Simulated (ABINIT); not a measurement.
Crystal: BaRuO3.

```
Ba Ru O
1.0
     4.06367    0.00000    0.00000
     0.00000    4.06367    0.00000
     0.00000    0.00000    4.06367
Ba Ru O
1 1 3
Direct
  0.00000 0.00000 0.00000
  0.50000 0.50000 0.50000
  0.00000 0.50000 0.50000
  0.50000 0.00000 0.50000
  0.50000 0.50000 0.00000
```

The cell is a database's computed one.

- Program: ABINIT 10.8.3 (patched build)
- Task: relaxation of cell and atoms
- Functional: LDA
- Potentials or basis: PseudoDojo NC SR LDA v0.4.1 standard
- Cutoff: 1197 eV
- k mesh: 5 × 5 × 5
- Occupations: fermi-dirac, width 0.05 eV
- Spin: no spin polarisation

At the start: pressure -14.7 GPa; volume 13.42 Å³/atom.

Q: How do energy, volume and symmetry change on relaxing?

A: Over 5 steps the energy falls by 58.0 meV/atom and the volume is 12.25 Å³/atom (-8.8 %); space group Pm-3m (No. 221, to 0.05 Å).

The path:
```
step  energy change (eV)  largest force (eV/Å)  pressure (GPa)  volume (Å³)
   1              0.0000                0.0000          -14.65        67.10
   2             -0.2131                0.0000           -8.12        64.14
   3             -0.2887                0.0000            1.04        60.91
   4             -0.2898                0.0000           -0.06        61.25
   5             -0.2898                0.0000            0.00        61.23
```

Final structure:
```cif
data_structure
_symmetry_space_group_name_H-M 'P 1'
_symmetry_Int_Tables_number 1
_cell_length_a 3.9415
_cell_length_b 3.9415
_cell_length_c 3.9415
_cell_angle_alpha 90.000
_cell_angle_beta 90.000
_cell_angle_gamma 90.000
_cell_volume 61.23
loop_
_atom_site_label
_atom_site_type_symbol
_atom_site_fract_x
_atom_site_fract_y
_atom_site_fract_z
_atom_site_occupancy
Ba1 Ba 0.00000 0.00000 0.00000 1
Ru1 Ru 0.50000 0.50000 0.50000 1
O1 O 0.00000 0.50000 0.50000 1
O2 O 0.50000 0.00000 0.50000 1
O3 O 0.50000 0.50000 0.00000 1
```

Caveat: this set's barium file shifts pressures by 1 GPa against other sets; this release of the barium file is off.

The LDA cell relaxation behind this (5 atoms in its input) took 4.1 min of wall time on one thread of AMD EPYC 9R45 (Zen 5). Launch command: `abinit run.abi > log 2>&1`. The host was shared, so the time is rough.
